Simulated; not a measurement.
Cell and atoms are relaxed with the symmetry kept. Start:

```cif
data_structure
_symmetry_space_group_name_H-M 'P-3m1'
_symmetry_Int_Tables_number 164
_cell_length_a 4.3029
_cell_length_b 4.3029
_cell_length_c 7.7812
_cell_angle_alpha 90.000
_cell_angle_beta 90.000
_cell_angle_gamma 120.000
_cell_volume 124.76
loop_
_atom_site_label
_atom_site_type_symbol
_atom_site_symmetry_multiplicity
_atom_site_Wyckoff_symbol
_atom_site_fract_x
_atom_site_fract_y
_atom_site_fract_z
_atom_site_occupancy
Ge1 Ge 1 a 0.00000 0.00000 0.00000 1
I1 I 2 d 0.33333 0.66667 0.22395 1
```

These are results of DFT PBEsol, scalar-relativistic, plane waves, PAW, not measurements.

Cutoff 420 eV; k points 9×9×4 on the computed 3-atom cell (Γ-centred); Gaussian smearing, width 0.02 eV; no spin polarisation.

Problem. What does it relax to?

Solution. The volume falls by 6.43 Å³/atom to 35.16 Å³/atom, and the energy falls by 19.6 meV/atom. Final structure:
```yaml
crystal:
  lattice:
    - [4.19702, 0.00000, 0.00000]
    - [-2.09851, 3.63473, 0.00000]
    - [0.00000, 0.00000, 6.91419]
  atoms:
    - { symbol: Ge, position: [0.00000, 0.00000, 0.00000] }
    - { symbol: I, position: [0.33333, 0.66667, 0.25046] }
    - { symbol: I, position: [0.66667, 0.33333, 0.74954] }
```

Course of the relaxation (steps run on the plane waves of an earlier cell, and the basis is chosen afresh near the end, so energy and pressure can step there; trial steps that raised the energy were taken back; energies are free energies):

| step | E − E_final (meV/atom) | largest force component (eV/Å) | P (GPa) | V (Å³/atom) |
| --- | --- | --- | --- | --- |
| 1 | 19.6 | 0.230 | -1.50 | 41.59 |
| 2 | 8.0 | 0.043 | -0.20 | 39.80 |
| 3 | 6.1 | 0.002 | -0.01 | 38.45 |
| 4 | 5.3 | 0.004 | -0.01 | 38.01 |
| 5 | 1.1 | 0.032 | 0.02 | 36.35 |
| 6 | -0.3 | 0.014 | 0.24 | 34.48 |
| 7 | -0.7 | 0.004 | -0.03 | 35.16 |
| 8 | 0.0 | 0.004 | -0.03 | 35.16 |

  The cell holds layers, and where no dispersion correction was added their binding is poorly described.

Cost: 1 run of about 1.3 core-minutes, on Arm Neoverse V2 (shared hosts).